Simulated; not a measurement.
NaYSe₂ (R-3m): zone-centre phonons and dielectric response

Perturbation theory with PBEsol in a PAW code on the PBEsol cell, ground state and force constants on a 6×6×6 mesh. No spin polarisation and no zero-point or thermal motion.

The symmetry is R-3m (No. 166, trigonal); a = 4.087 Å, c = 20.673 Å in the conventional setting, 24.92 Å³ an atom. Around Na lie 6 Se at 3.00 Å; around Y lie 6 Se at 2.85 Å; around Se lie 3 Y at 2.85 Å and 3 Na at 3.00 Å.

```
Na Y Se
1.0
     2.04365    1.17990    6.89099
    -2.04365    1.17990    6.89099
     0.00000   -2.35980    6.89099
Na Y Se
1 1 2
Direct
  0.00000 0.00000 0.00000
  0.50000 0.50000 0.50000
  0.75642 0.75642 0.75642
  0.24358 0.24358 0.24358
```

Optical modes without the longitudinal term:

| ω (cm⁻¹) | degeneracy | IR intensity, summed over the level ((D/Å)²/amu) |
| --- | --- | --- |
| 121 | 2 | 0.23 |
| 129 | 2 | 0.00 |
| 151 | 2 | 20.17 |
| 159 | 1 | 5.26 |
| 162 | 1 | 0.00 |
| 218 | 1 | 0.48 |

The zone-centre optical frequencies run from 121 to 218 cm⁻¹, none imaginary (the rest of the zone wasn't tested). With the long-range field the highest mode reaches 235 cm⁻¹. By the program's warning the force constants, and with them frequencies and ε⁰, aren't converged on this mesh. Of the real levels 4 are infrared active, the strongest at 151 cm⁻¹.

ε∞: 6.78 along x and y, 5.07 along z. With the ions relaxed, ε⁰ is 16.4 along x and y, 9.8 along z. Born charges, averaged over directions: Na +1.29, Y +3.49, Se -2.39 e.

For comparison, on the r2SCAN cell the mean ε∞ is 5.36 with r2SCAN (ground state on 6×6×6; least gap 2.29 eV), 6.01 with PBE (ground state on 6×6×6; least gap 1.86 eV).

The runs are scalar-relativistic, without spin-orbit coupling.

Run times: 8 timed runs behind this needed 4 s to 4.8 min of wall time each (median 12 s), on 2 threads of Intel Xeon 6975P-C (Granite Rapids). Of these: PBE band structure (4 atoms), 4 s; PBE relaxation (4 atoms), 5.6 s; r2SCAN single point (4 atoms), 6.7 s; PBEsol relaxation (4 atoms), 8.3 s; r2SCAN relaxation (4 atoms), 17 s; PBEsol phonon run, 2 min. This isn't a like-for-like benchmark. The hosts were shared, so the times are rough. The program was a development build.
